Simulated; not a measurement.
## O, one cell by several methods

```xyz
2
Lattice="2.8514 -1.6624 0.0000 2.8514 1.6624 0.0000 -2.3945 0.0000 3.6471" Properties=species:S:1:pos:R:3 pbc="T T T"
O    -0.2274    0.0000    0.5674
O     3.5357    0.0000    3.0797
```

Atoms are numbered in the order listed.

The cell is the one relaxed in the Materials Project (mp-611836), not relaxed further here; entries there can be hypothetical.

The magnetic state is the one reached from the start moments; no search over orders was made, so it needn't be the ground state.

Levels of theory: DFT, r2SCAN, PAW with the program's default frozen-core files, scalar-relativistic; DFT, r2SCAN, all-electron LAPW, scalar-relativistic.

For PAW: a Γ-centred 9×9×7 k mesh, Fermi–Dirac smearing of 0.03 eV, cutoff 500 eV, spin-polarised from start moments O1 1, O2 1 μB; the PAW files were made with PBE, and the program remakes their frozen cores for this functional. LAPW targets a basis error of 0.25 meV/atom. The runs share mesh, smearing and spin set-up. Plane-wave (PAW) pressures include the program's estimate of the Pulay term.

Stress and pressure are positive in compression.

Levels count from the top of the valence band.

PAW results:

```json
{"quantity": "pressure (GPa)", "PAW": "-1.91"}
{"quantity": "stress xx (GPa)", "PAW": "-0.63"}
{"quantity": "stress yy (GPa)", "PAW": "0.37"}
{"quantity": "stress zz (GPa)", "PAW": "-5.49"}
{"quantity": "stress xz (GPa)", "PAW": "2.41"}
{"quantity": "force on O1, z (eV/Å)", "PAW": "-1.115"}
{"quantity": "band gap (eV)", "PAW": "2.310"}
{"quantity": "moment of the cell (μB)", "PAW": "2.000"}
{"quantity": "highest filled spin-up level at Γ (eV)", "PAW": "-0.168"}
{"quantity": "lowest empty spin-up level at Γ (eV)", "PAW": "8.119"}
{"quantity": "highest filled spin-up level at C2 (eV)", "PAW": "-0.252"}
{"quantity": "lowest empty spin-up level at C2 (eV)", "PAW": "11.273"}
```

Q: What does LAPW (all electrons) give for the same quantities?

A: 
```csv
quantity,LAPW
pressure (GPa),-1.96
stress xx (GPa),-0.64
stress yy (GPa),0.38
stress zz (GPa),-5.61
stress xz (GPa),2.46
"force on O1, z (eV/Å)",-1.139
band gap (eV),2.345
moment of the cell (μB),2.000
highest filled spin-up level at Γ (eV),-0.168
lowest empty spin-up level at Γ (eV),8.128
highest filled spin-up level at C2 (eV),-0.252
lowest empty spin-up level at C2 (eV),11.346
```

Cost: of two timed runs behind this (inputs of 2 atoms), the shorter needed 56 s of wall time and the longer 5 min, on one thread (processor not recorded). The program was a development build.
